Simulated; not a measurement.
# GdSF (P4/nmm): zero-pressure volume and bulk modulus with rPW86-PBE + rVV10

One table from this session's results is given with a row withheld; the runs are named, their logs left out.

Program: an electronic-structure code. Level of theory: DFT rPW86-PBE + rVV10 with U = 6 eV on Gd 4f, scalar-relativistic, plane waves, PAW. These are calculated values, not measurements.

2 further runs of the same task are left out: 2 set aside as unsound or not needed.

### Starting point

Symmetry: P4/nmm, No. 129, tetragonal system. Conventional cell: a = 3.825 Å, b = 3.825 Å, c = 6.870 Å, α = 90.00°, β = 90.00°, γ = 90.00°. Around Gd (site symmetry 4mm) lie 4 F at 2.48 Å and 5 S at 2.84 Å. Around S (site symmetry 4mm) lie 5 Gd at 2.84 Å. F (site symmetry -4m2) has 4 Gd at 2.48 Å as nearest neighbours.

Coordinates:

```
CELL_PARAMETERS angstrom
3.82490 0.00000 0.00000
0.00000 3.82490 0.00000
0.00000 0.00000 6.87010
ATOMIC_POSITIONS crystal
Gd 0.50000 0.00000 0.23061
Gd 0.00000 0.50000 0.76939
S 0.50000 0.00000 0.64419
S 0.00000 0.50000 0.35581
F 0.00000 0.00000 0.00000
F 0.50000 0.50000 0.00000
```

An earlier run on this cell at PBE+U (U_eff = 6 eV on Gd 4f) gave 2.63 GPa at 16.751 Å³/atom (6×6×4 mesh), mesh gap 0.97 eV, moments in the atoms' spheres Gd 6.92; S -0.05 μB.

Set-up of the first run:

Input file input.yaml:

```yaml
crystal:
  lattice:
    - [3.8249025948, 0.0, 0.0]
    - [0.0, 3.8249025948, 0.0]
    - [0.0, 0.0, 6.8701042638]
  atoms:
    - { symbol: Gd, position: [0.5, 0.0, 0.2306135938], spin: 7.62 }
    - { symbol: Gd, position: [0.0, 0.5, 0.7693864062], spin: 7.62 }
    - { symbol: S, position: [0.5, 0.0, 0.6441926473] }
    - { symbol: S, position: [0.0, 0.5, 0.3558073527] }
    - { symbol: F, position: [0.0, 0.0, 0.0] }
    - { symbol: F, position: [0.5, 0.5, 0.0] }
basis:
  ecutwfc: 420
  ecutrho_ratio: 4
kpoints:
  mp_grid: { grid: [6, 6, 4] }
hamiltonian:
  xc: { exchange: rpw86, correlation: pbe }
  dispersion: rvv10
  hubbard: { sites: [{ species: Gd, l: f, u_eff: 6.0 }] }
scf:
  occupations: { method: gaussian, width: 0.05 }
  lower_state_search: "off"
output:
  forces: true
  stress: true
  eigenvalues: true
  populations: true
magnetization:
  spin_polarized: true
relax:
  f_tol: 0.02
  max_steps: 40
  cell: { stress_tol: 0.2, fix: [volume] }
checkpoint:
  read: start.run
  write: ck
  compress: false
  write_wavefunctions: false
  write_every: 100000
```

start.run holds the state of a PBE+U run on this cell.

Launch:

```bash
> dft run input.yaml --threads 8 --pin off --max-ram 12288MiB --backend cpu --events-out ev --progress --plain --runs-dir out
```

Among the steps run: At the given cell; Stepping to 17.141 Å³/atom; Stepping to 17.272 Å³/atom; Volume × 0.98 of the new zero; Volume × 1.02 of the new zero; Volume × 0.96 of the new zero; Volume × 1.04 of the new zero.

One table of the session follows, with a row left open; its other results are not shown here.

It belongs to the step «Energy and pressure against volume». 

```
volume (Å³/atom)  energy (meV/atom)  pressure (GPa)
          16.581               9.87            4.75
          16.927               2.38            2.25
          17.272               0.00           -0.01
          17.618                  ?               ?
          17.963               8.56           -3.84
```

Q: Estimate the row for volume (Å³/atom) = 17.618 from the others.

Worked estimate for «energy (meV/atom)». A straight line through the neighbours (17.272, 0.00) and (17.963, 8.56) gives 0.00 + (8.56 − 0.00) × (17.618 − 17.272) / (17.963 − 17.272) = 4.29; a parabola fitted to 3 rows on both sides gives 2.06.

As computed: energy (meV/atom): 2.26; pressure (GPa): -2.02. In «energy (meV/atom)» the line misses by +2.03 and the parabola by -0.20.

Time and hardware: 8 of the runs behind this (inputs of 6 atoms) took 7.9 to 15 s of wall time each (median 13 s), on 8 threads of Arm Neoverse V2. For example: PBE+U fixed-volume relaxation, 9.2 s. The hosts were shared, and the program was a development build.
